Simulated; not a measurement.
VPbO3: relaxation

Run with:

```bash
dft run input.yaml --threads 2 --pin off --max-ram 4096MiB --backend cpu --events-out ev --progress --plain --runs-dir out
```

input.yaml:

```yaml
crystal:
  lattice:
    - [3.7986029, 0.0, 0.0]
    - [0.0, 7.59720579, 0.0]
    - [0.0, 0.0, 4.64415956]
  atoms:
    - { symbol: Pb, position: [0.0, 0.0, 0.0] }
    - { symbol: Pb, position: [0.0, 0.5, 0.0] }
    - { symbol: V, position: [0.5, 0.25, 0.5677], spin: 2.0 }
    - { symbol: V, position: [0.5, 0.75, 0.5677], spin: -2.0 }
    - { symbol: O, position: [0.5, 0.25, 0.2087] }
    - { symbol: O, position: [0.5, 0.75, 0.2087] }
    - { symbol: O, position: [0.5, 0.0, 0.6919] }
    - { symbol: O, position: [0.5, 0.5, 0.6919] }
    - { symbol: O, position: [0.0, 0.25, 0.6919] }
    - { symbol: O, position: [0.0, 0.75, 0.6919] }
kpoints:
  mp_grid: { grid: [5, 3, 4], shift: [0, 0, 0] }
magnetization:
  spin_polarized: true
scf:
  occupations: { method: fermi_dirac }
  lower_state_search: "off"
hamiltonian:
  pseudopotentials: { kind: paw }
  xc: pbe
  hubbard:
    projectors: all-electron-ortho-atomic
    sites: [{ species: V, l: d, u: 7.24, j: 0.43 }]
basis:
  ecutwfc: 420
  fft_grid_basis: typed
relax:
  max_steps: 80
  cell: { p_target: 0.0 }
  f_tol: 0.03
output:
  forces: true
  stress: true
  eigenvalues: true
  populations: true
  elf: true
  write_potential: true
  volumetric_format: npy
  dos:
    e_range: [-12, 8]
    de: 0.05
    projected: { site_lists: { O: [O], Pb: [Pb], V: [V] } }
  write_density: true
  bader: false
checkpoint:
  read: saved_state
```

Origin of the cell: a database entry, scaled a little.

The smearing width isn't typed, so it takes its default of 0.1 eV.

The saved state is a converged single point of the same cell, with its larger moments on V3 up, V4 down.

Steps («new basis» is an SCF on plane waves selected anew at the same cell):

| step | ΔF (meV/atom) | max force component (eV/Å) | P (GPa) | volume (Å³) | SCF iterations | step was |
| --- | --- | --- | --- | --- | --- | --- |
| 1 | 0.0 | 0.605 | 7.05 | 134.02 | 12 | accepted |
| 2 | -11.5 | 0.373 | -0.66 | 144.24 | 9 | accepted |
| 3 | -14.4 | 0.278 | 0.14 | 142.81 | 8 | accepted |
| 4 | -14.8 | 0.153 | 0.42 | 143.23 | 7 | accepted |
| 5 | -15.1 | 0.037 | 0.27 | 144.08 | 8 | accepted |
| 6 | -15.1 | 0.019 | -0.05 | 144.27 | 7 | accepted |
| 7 | -15.1 | 0.008 | -0.02 | 144.34 | 7 | accepted |
| 8 | -20.8 | 0.009 | 0.59 | 144.34 | 11 | new basis |
| 9 | -21.0 | 0.078 | 0.23 | 146.41 | 8 | accepted |
| 10 | -20.8 | 0.011 | -0.02 | 147.21 | 8 | accepted |
| 11 | -21.8 | 0.010 | 0.02 | 147.21 | 10 | new basis |
| 12 | -21.7 | 0.017 | 0.06 | 147.61 | 8 | accepted |
| 13 | -21.7 | 0.003 | -0.01 | 147.66 | 7 | accepted |
| 14 | -21.9 | 0.003 | -0.01 | 147.66 | 7 | new basis |

The starting structure.

Space group P4mm (No. 99); the run's cell has a = 3.799 Å, b = 7.597 Å, c = 4.644 Å, α = 90.00°, β = 90.00°, γ = 90.00°. Shortest distances: O–V 1.67 Å, O–Pb 2.38 Å, O–O 2.69 Å, Pb–V 3.35 Å.

The relaxed structure.

Space group P4mm (No. 99); the run's cell has a = 3.834 Å, b = 7.665 Å, c = 5.025 Å, α = 90.00°, β = 90.00°, γ = 90.00°. Shortest distances: O–V 1.66 Å, O–Pb 2.41 Å, O–O 2.71 Å, Pb–V 3.43 Å.

```yaml
crystal:
  lattice:
    - [3.83396, 0.00000, 0.00000]
    - [0.00000, 7.66494, 0.00000]
    - [0.00000, 0.00000, 5.02482]
  atoms:
    - { symbol: Pb, position: [0.00000, 0.00000, 0.98140] }
    - { symbol: Pb, position: [0.00000, 0.50000, 0.98140] }
    - { symbol: V, position: [0.50000, 0.25000, 0.56286] }
    - { symbol: V, position: [0.50000, 0.75000, 0.56286] }
    - { symbol: O, position: [0.50000, 0.25000, 0.23287] }
    - { symbol: O, position: [0.50000, 0.75000, 0.23287] }
    - { symbol: O, position: [0.50000, 0.00000, 0.69124] }
    - { symbol: O, position: [0.50000, 0.50000, 0.69124] }
    - { symbol: O, position: [0.00000, 0.25000, 0.69183] }
    - { symbol: O, position: [0.00000, 0.75000, 0.69183] }
```

* Free energy lowered by: 21.9 meV/atom
* Volume change: 10.18 %
* Final pressure: -0.01 GPa
* Relaxation steps listed: 14
* Site moments at the end (small spheres, which read low): V3 +0.8, V4 -0.8 μB
* Total moment: 0.00 μB

Caveats: no spin-orbit coupling, though heavy elements are present; the magnetic state was chosen at the start cell and may not be the lowest after relaxing; the relaxation held the start's symmetry, so the end may be a saddle point.

The run took 6.5 min on 2 threads of Arm Neoverse V1, on a shared host, peak memory 0.67 GiB, from a saved density.
